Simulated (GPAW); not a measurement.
# SnSb (Stistaite) (R-3m) in GPAW: notebook, part 2 of 2

GPAW 26.7.0.

### Step 5. Relaxation of cell and atoms, PBEsol

The input, run.py:

```python
import spglib
from ase import Atoms
from ase.filters import FrechetCellFilter
from ase.io import read, write
from ase.optimize import BFGS
from gpaw import GPAW, PW, setup_paths

setup_paths.insert(0, '.')

atoms = read('SnSb.cif')
cell, positions, numbers = spglib.find_primitive(
    (atoms.cell[:], atoms.get_scaled_positions(), atoms.numbers), symprec=1e-4)
atoms = Atoms(numbers, cell=cell, scaled_positions=positions, pbc=True)

calc = GPAW(mode=PW(600),
            xc='PBEsol',
            kpts={'size': (5, 5, 5), 'gamma': True},
            occupations={'name': 'fermi-dirac', 'width': 0.05},
            nbands=25,
            convergence={'density': 1e-06, 'energy': 1e-06, 'eigenstates': 1e-10},
            maxiter=150,
            txt='gpaw.txt')
atoms.calc = calc
opt = BFGS(FrechetCellFilter(atoms), trajectory='relax.traj', logfile='-')
done = opt.run(fmax=0.01, steps=60)
calc.write('gs.gpw')
write('result.traj', atoms)
print('Converged:', done)
print('Cell:', atoms.cell.cellpar().round(4))
print('Volume:', round(atoms.get_volume(), 4))
print(atoms.get_scaled_positions().round(5))
```

The input, SnSb.cif:

```cif
data_SnSb
_cell_length_a 4.30682936
_cell_length_b 4.30682936
_cell_length_c 10.72124218
_cell_angle_alpha 90.00000000
_cell_angle_beta 90.00000000
_cell_angle_gamma 120.00000000
_space_group_name_H-M_alt 'R-3m'
_space_group_name_Hall '-R 3 2"'
_space_group_IT_number 166
loop_
_space_group_symop_operation_xyz
'x,y,z'
'-x,-y,-z'
'-y,x-y,z'
'y,-x+y,-z'
'-x+y,-x,z'
'x-y,x,-z'
'y,x,-z'
'-y,-x,z'
'x-y,-y,-z'
'-x+y,y,z'
'-x,-x+y,-z'
'x,x-y,z'
'x+2/3,y+1/3,z+1/3'
'-x+2/3,-y+1/3,-z+1/3'
'-y+2/3,x-y+1/3,z+1/3'
'y+2/3,-x+y+1/3,-z+1/3'
'-x+y+2/3,-x+1/3,z+1/3'
'x-y+2/3,x+1/3,-z+1/3'
'y+2/3,x+1/3,-z+1/3'
'-y+2/3,-x+1/3,z+1/3'
'x-y+2/3,-y+1/3,-z+1/3'
'-x+y+2/3,y+1/3,z+1/3'
'-x+2/3,-x+y+1/3,-z+1/3'
'x+2/3,x-y+1/3,z+1/3'
'x+1/3,y+2/3,z+2/3'
'-x+1/3,-y+2/3,-z+2/3'
'-y+1/3,x-y+2/3,z+2/3'
'y+1/3,-x+y+2/3,-z+2/3'
'-x+y+1/3,-x+2/3,z+2/3'
'x-y+1/3,x+2/3,-z+2/3'
'y+1/3,x+2/3,-z+2/3'
'-y+1/3,-x+2/3,z+2/3'
'x-y+1/3,-y+2/3,-z+2/3'
'-x+y+1/3,y+2/3,z+2/3'
'-x+1/3,-x+y+2/3,-z+2/3'
'x+1/3,x-y+2/3,z+2/3'
loop_
_atom_site_label
_atom_site_type_symbol
_atom_site_symmetry_multiplicity
_atom_site_Wyckoff_symbol
_atom_site_fract_x
_atom_site_fract_y
_atom_site_fract_z
_atom_site_occupancy
Sb1 Sb 3 b 0.3333333333 0.6666666667 0.1666666667 1
Sn1 Sn 3 a 0.0000000000 0.0000000000 0.0000000000 1
```

Potentials or basis: PAW data sets generated in the run's folder for this functional, pw.

Launch:

```sh
gpaw-setup -f PBEsol Sb Sn
OMP_NUM_THREADS=1 python run.py
```

gpaw.txt:

```text
__  _  _
 | _ |_)|_||  |
 |__||  | ||/\| - 26.7.0

Input parameters:
  mode=PW(ecut=600.0),
  convergence={'density': 1e-06, 'energy': 1e-06, 'eigenstates': 1e-10},
  kpts=MonkhorstPack(size=(5, 5, 5), gamma=True),
  maxiter=150,
  nbands=25,
  occupations=Occupations(name='fermi-dirac', width=0.05),
  xc=XC(name='PBEsol')

Diagonalizing LCAO Hamiltonian
Converting LCAO to pw mode

       Sb

       Sn

Atoms  # Å, Bohr magnetons
|   | symbol |         x |         y |         z |    initial magnetic moments |
|---|--------|-----------|-----------|-----------|-----------------------------|
| 0 |     Sb | -0.000000 | -0.000000 |  5.360621 | ( 0.0000,  0.0000,  0.0000) |
| 1 |     Sn | -0.000000 | -0.000000 | -0.000000 | ( 0.0000,  0.0000,  0.0000) |
[... 157 lines left out ...]
SCF iterations
|iter     | |      energy | eigst |  dens |
|---------|-|-------------|-------|-------|
|iter:   1| |   -9.346496 | +0.18 |       |
|iter:   2| |   -9.346973 | -2.21 | -1.69 |
|iter:   3| |   -9.328506 | -2.79 | -1.72 |
|iter:   4| |   -9.329538 | -3.79 | -2.25 |
|iter:   5| |   -9.329588 | -4.77 | -2.84 |
|iter:   6| |   -9.329624 | -5.91 | -3.41 |
|iter:   7| |   -9.329628 | -6.90 | -3.93 |
|iter:   8| |   -9.329628c| -8.00 | -4.67 |
|iter:   9| |   -9.329628c| -9.23 | -5.36 |
|iter:  10| |   -9.329628c|-10.27c| -5.97 |
|iter:  11| |   -9.329628c|-11.01c| -6.95c|

Converged in 11 steps
Energy contributions relative to reference atoms: (reference = -344140.686807)

Energy contributions:
  Kinetic:           2.080005
  Coulomb:          -2.618564
  Zero:              0.159273
  External:          0.000000
  Xc:               -8.945304
  Entropy:          -0.010075
  Spinorbit:         0.000000
  ----------------------------
  Free energy:      -9.334666
  Extrapolated:     -9.329628
[... 28 lines left out ...]
No gap
No difference between direct/indirect transitions

Stress tensor  # eV/Ang^3
|        x |         y |         z |
|----------|-----------|-----------|
| 0.007702 |  0.000000 |  0.000000 |
| 0.000000 |  0.007702 | -0.000000 |
| 0.000000 | -0.000000 |  0.013141 |

Forces  # eV/Ang
|       x |       y |        z |
|---------|---------|----------|
| 0.00000 | 0.00000 | -0.00000 |  # Sb   0
| 0.00000 | 0.00000 | -0.00000 |  # Sn   1

Interpolating wave functions to new cell

       Sb
[... 220 lines left out ...]
No gap
No difference between direct/indirect transitions

Stress tensor  # eV/Ang^3
|         x |         y |        z |
|-----------|-----------|----------|
|  0.005861 | -0.000000 | 0.000000 |
| -0.000000 |  0.005861 | 0.000000 |
| -0.000000 |  0.000000 | 0.010952 |

Forces  # eV/Ang
|       x |       y |        z |
|---------|---------|----------|
| 0.00000 | 0.00000 |  0.00000 |  # Sb   0
| 0.00000 | 0.00000 | -0.00000 |  # Sn   1

Interpolating wave functions to new cell

       Sb
[... 221 lines left out ...]
No gap
No difference between direct/indirect transitions

Stress tensor  # eV/Ang^3
|         x |         y |         z |
|-----------|-----------|-----------|
| -0.001939 |  0.000000 |  0.000000 |
| -0.000000 | -0.001939 | -0.000000 |
|  0.000000 |  0.000000 |  0.001445 |

Forces  # eV/Ang
|       x |       y |        z |
|---------|---------|----------|
| 0.00000 | 0.00000 | -0.00000 |  # Sb   0
| 0.00000 | 0.00000 | -0.00000 |  # Sn   1

Interpolating wave functions to new cell

       Sb
[... 218 lines left out ...]
No gap
No difference between direct/indirect transitions

Stress tensor  # eV/Ang^3
|         x |         y |        z |
|-----------|-----------|----------|
| -0.001528 | -0.000000 | 0.000000 |
| -0.000000 | -0.001528 | 0.000000 |
|  0.000000 |  0.000000 | 0.001659 |

Forces  # eV/Ang
|       x |        y |        z |
|---------|----------|----------|
| 0.00000 |  0.00000 |  0.00000 |  # Sb   0
| 0.00000 | -0.00000 | -0.00000 |  # Sn   1

Interpolating wave functions to new cell

       Sb
[... 165 lines left out ...]
SCF iterations
|iter     | |      energy | eigst |  dens |
|---------|-|-------------|-------|-------|
|iter:   1| |   -9.338880 | -1.86 |       |
|iter:   2| |   -9.338878 | -4.22 | -2.74 |
|iter:   3| |   -9.338442 | -4.77 | -2.77 |
|iter:   4| |   -9.338433 | -5.85 | -3.46 |
|iter:   5| |   -9.338437c| -6.55 | -3.88 |
|iter:   6| |   -9.338435c| -7.93 | -4.55 |
|iter:   7| |   -9.338436c| -8.66 | -5.04 |
|iter:   8| |   -9.338436c|-10.07c| -5.95 |
|iter:   9| |   -9.338436c|-10.19c| -6.33c|

Converged in 9 steps
Energy contributions relative to reference atoms: (reference = -344140.686807)

Energy contributions:
  Kinetic:           3.968041
  Coulomb:          -4.055092
  Zero:              0.157203
  External:          0.000000
  Xc:               -9.403614
  Entropy:          -0.009947
  Spinorbit:         0.000000
  ----------------------------
  Free energy:      -9.343409
  Extrapolated:     -9.338436
[... 28 lines left out ...]
No gap
No difference between direct/indirect transitions

Stress tensor  # eV/Ang^3
|        x |        y |        z |
|----------|----------|----------|
| 0.000080 | 0.000000 | 0.000000 |
| 0.000000 | 0.000080 | 0.000000 |
| 0.000000 | 0.000000 | 0.001555 |

Forces  # eV/Ang
|       x |        y |        z |
|---------|----------|----------|
| 0.00000 |  0.00000 |  0.00000 |  # Sb   0
| 0.00000 | -0.00000 | -0.00000 |  # Sn   1

Interpolating wave functions to new cell

       Sb
[... 165 lines left out ...]
SCF iterations
|iter     | |      energy | eigst |  dens |
|---------|-|-------------|-------|-------|
|iter:   1| |   -9.338573 | -2.12 |       |
|iter:   2| |   -9.338596 | -4.69 | -3.10 |
|iter:   3| |   -9.338537 | -5.65 | -3.12 |
|iter:   4| |   -9.338538 | -6.88 | -3.77 |
|iter:   5| |   -9.338538c| -7.87 | -4.23 |
|iter:   6| |   -9.338538c| -8.96 | -4.81 |
|iter:   7| |   -9.338538c|-10.10c| -5.65 |
|iter:   8| |   -9.338538c|-10.67c| -6.28c|

Converged in 8 steps
Energy contributions relative to reference atoms: (reference = -344140.686807)

Energy contributions:
  Kinetic:           3.992615
  Coulomb:          -4.073922
  Zero:              0.157221
  External:          0.000000
  Xc:               -9.409463
  Entropy:          -0.009978
  Spinorbit:         0.000000
  ----------------------------
  Free energy:      -9.343527
  Extrapolated:     -9.338538
[... 28 lines left out ...]
No gap
No difference between direct/indirect transitions

Stress tensor  # eV/Ang^3
|         x |         y |        z |
|-----------|-----------|----------|
|  0.000322 |  0.000000 | 0.000000 |
| -0.000000 |  0.000322 | 0.000000 |
| -0.000000 | -0.000000 | 0.000716 |

Forces  # eV/Ang
|        x |       y |       z |
|----------|---------|---------|
|  0.00000 | 0.00000 | 0.00000 |  # Sb   0
| -0.00000 | 0.00000 | 0.00000 |  # Sn   1

Interpolating wave functions to new cell

       Sb
[... 219 lines left out ...]
No gap
No difference between direct/indirect transitions

Stress tensor  # eV/Ang^3
|         x |         y |         z |
|-----------|-----------|-----------|
|  0.000107 | -0.000000 | -0.000000 |
|  0.000000 |  0.000107 |  0.000000 |
| -0.000000 | -0.000000 |  0.000093 |

Forces  # eV/Ang
|        x |        y |        z |
|----------|----------|----------|
| -0.00000 | -0.00000 | -0.00000 |  # Sb   0
|  0.00000 |  0.00000 | -0.00000 |  # Sn   1

# Writing to gs.gpw (mode='')
```

It took 1.8 min on 1 thread of Arm Neoverse V1, shared host; peak memory 0.23 GiB.

Results:

* Free energy: -9.3435 eV
* Relaxed volume: 27.95 Å³/atom
* Relaxed cell: a = 4.292 Å, b = 4.292 Å, c = 4.292 Å, α = 60.00°, β = 60.00°, γ = 60.00°
* Space group after relaxing (to 0.05 Å): Fm-3m (No. 225)
* Energy gained by relaxing: 4.5 meV/atom
* Ionic steps: 7
* Pressure after relaxing: 0.0 GPa
* Band gap on the k mesh: none (metal or under the smearing width)

The path:
```
step  energy change (eV)  largest force (eV/Å)  pressure (GPa)  volume (Å³)
   1              0.0000                0.0000           -1.52        57.41
   2             -0.0031                0.0000           -1.21        57.07
   3             -0.0084                0.0000            0.13        55.76
   4             -0.0084                0.0000            0.07        55.81
   5             -0.0088                0.0000           -0.09        55.97
   6             -0.0089                0.0000           -0.07        55.95
   7             -0.0089                0.0000           -0.02        55.90
```

Final structure:
```
Sb Sn
1.0
     2.14591    1.23894    3.50414
    -2.14591    1.23894    3.50414
     0.00000   -2.47789    3.50414
Sb Sn
1 1
Cartesian
  0.0000 0.0000 5.2562
  0.0000 0.0000 0.0000
```

Levels at points of the mesh, in eV from the Fermi level:
```
           k point  band 11  band 12  band 13  band 14  band 15  band 16  band 17  band 18  band 19  band 20
(0.00, 0.00, 0.00)   -11.97    -2.25    -0.85    -0.85    -0.85     4.61     4.61     4.61     5.39     5.39
```

Caveat: the real-space grid changes only in steps as the cell moves.
